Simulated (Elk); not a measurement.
# Bands of SmGa$_{2}$

```
Sm Ga
1.0
     4.23500    0.00000    0.00000
    -2.11750    3.66762    0.00000
     0.00000    0.00000    4.18300
Sm Ga
1 2
Cartesian
  0.0000 0.0000 0.0000
  0.0000 2.4451 2.0915
  2.1175 1.2225 2.0915
```

Atoms are numbered in the order listed.

The geometry is COD entry 1523109, unchecked; take it as a test cell.

Semilocal functionals without a Hubbard term describe localised f shells poorly; where the shell is localised, the real material differs.

Runs of this kind can end on a higher state of the open shell or of the magnetic order, so this needn't be the ground state of the method.

No spin–orbit coupling, which matters for the heavy atoms here.

The calculation used DFT, PBE, all-electron APW+lo, Dirac cores, scalar-relativistic bands (Elk 11.2.3 with local patches).

Sampling and basis: a Γ-centred 8×8×7 k mesh, Fermi–Dirac smearing of 0.0544 eV, R·Kmax = 8 on the mean sphere radius, lmax = 10, spin-polarised from start moments Sm1 up, ending with a cell moment of 5.98 μB; no run of a second program bears this one out, and levels, gaps and moments can depend on Elk's basis and start.

Points in fractions of the reciprocal vectors of this cell: Γ (0, 0, 0), M (0.5, 0, 0), K (0.333, 0.333, 0), A (0, 0, 0.5), L (0.5, 0, 0.5), H (0.333, 0.333, 0.5). The path joins them by straight lines in the order Γ–M–K–Γ–A–L–H–A–L; legs that retrace an earlier one aren't tabulated. Energies are in eV from the Fermi level.

**Question.** Metal or insulator at this level of theory?

**Answer.** No gap opens: metallic or semimetallic.

**Question.** Tabulate bands 21 to 26 of the spin-up channel, counted from the lowest band of the run, along the path.

**Answer.** 
| k (1/Å) | point | band 21 | band 22 | band 23 | band 24 | band 25 | band 26 |
| --- | --- | --- | --- | --- | --- | --- | --- |
| 0.00 | Γ | -0.29 | -0.27 | -0.14 | -0.13 | -0.04 | 0.70 |
| 0.17 |  | -0.27 | -0.19 | -0.10 | -0.08 | 0.04 | 0.57 |
| 0.34 |  | -0.26 | -0.20 | -0.06 | 0.05 | 0.12 | 0.30 |
| 0.51 |  | -0.31 | -0.24 | -0.09 | 0.03 | 0.05 | 0.17 |
| 0.69 |  | -0.35 | -0.24 | -0.19 | -0.12 | 0.02 | 0.24 |
| 0.86 | M | -0.41 | -0.30 | -0.23 | -0.12 | 0.02 | 0.26 |
| 1.02 |  | -0.30 | -0.22 | -0.16 | -0.11 | 0.02 | 0.78 |
| 1.19 |  | -0.31 | -0.16 | -0.13 | 0.02 | 0.14 | 1.33 |
| 1.35 | K | -0.33 | -0.15 | -0.13 | 0.02 | 0.62 | 0.62 |
| 1.52 |  | -0.31 | -0.16 | -0.12 | 0.02 | 0.19 | 1.28 |
| 1.68 |  | -0.27 | -0.17 | -0.10 | 0.01 | 0.05 | 1.35 |
| 1.85 |  | -0.26 | -0.17 | -0.08 | -0.01 | 0.12 | 0.74 |
| 2.01 |  | -0.26 | -0.18 | -0.06 | -0.03 | 0.29 | 0.33 |
| 2.18 |  | -0.27 | -0.19 | -0.10 | -0.09 | 0.04 | 0.58 |
| 2.34 | Γ | -0.29 | -0.27 | -0.14 | -0.13 | -0.04 | 0.70 |
| 2.49 |  | -0.30 | -0.22 | -0.21 | -0.13 | -0.12 | 1.18 |
| 2.64 |  | -0.32 | -0.13 | -0.10 | 0.00 | 0.02 | 1.68 |
| 2.79 |  | -0.25 | -0.09 | -0.07 | 0.39 | 0.40 | 1.62 |
| 2.94 |  | -0.20 | -0.05 | -0.03 | 0.91 | 0.92 | 1.23 |
| 3.09 | A | -0.18 | -0.03 | -0.01 | 1.10 | 1.10 | 1.34 |
| 3.26 |  | -0.19 | -0.03 | -0.01 | 0.15 | 0.34 | 1.55 |
| 3.43 |  | -0.24 | -0.14 | -0.09 | -0.04 | -0.02 | 0.86 |
| 3.61 |  | -0.37 | -0.22 | -0.20 | -0.04 | -0.02 | 0.31 |
| 3.78 |  | -0.43 | -0.25 | -0.24 | -0.05 | -0.02 | 0.10 |
| 3.95 | L | -0.43 | -0.26 | -0.24 | -0.06 | -0.02 | 0.06 |
| 4.07 |  | -0.42 | -0.26 | -0.24 | -0.06 | -0.03 | 0.05 |
| 4.20 |  | -0.41 | -0.26 | -0.25 | -0.05 | -0.03 | 0.04 |
| 4.32 |  | -0.40 | -0.26 | -0.25 | -0.05 | -0.03 | 0.02 |
| 4.44 | H | -0.40 | -0.27 | -0.25 | -0.05 | -0.03 | 0.02 |
| 4.61 |  | -0.40 | -0.26 | -0.25 | -0.04 | -0.03 | 0.04 |
| 4.77 |  | -0.41 | -0.25 | -0.24 | -0.04 | -0.04 | 0.10 |
| 4.94 |  | -0.34 | -0.21 | -0.21 | -0.03 | -0.03 | 0.35 |
| 5.10 |  | -0.23 | -0.13 | -0.09 | -0.03 | -0.02 | 0.91 |
| 5.27 |  | -0.19 | -0.03 | -0.01 | 0.18 | 0.35 | 1.56 |
| 5.43 | A | -0.18 | -0.03 | -0.01 | 1.10 | 1.10 | 1.34 |

Time and hardware: the Elk run behind this (3 atoms in its input) needed 6.3 min of wall time on one thread (processor not recorded).
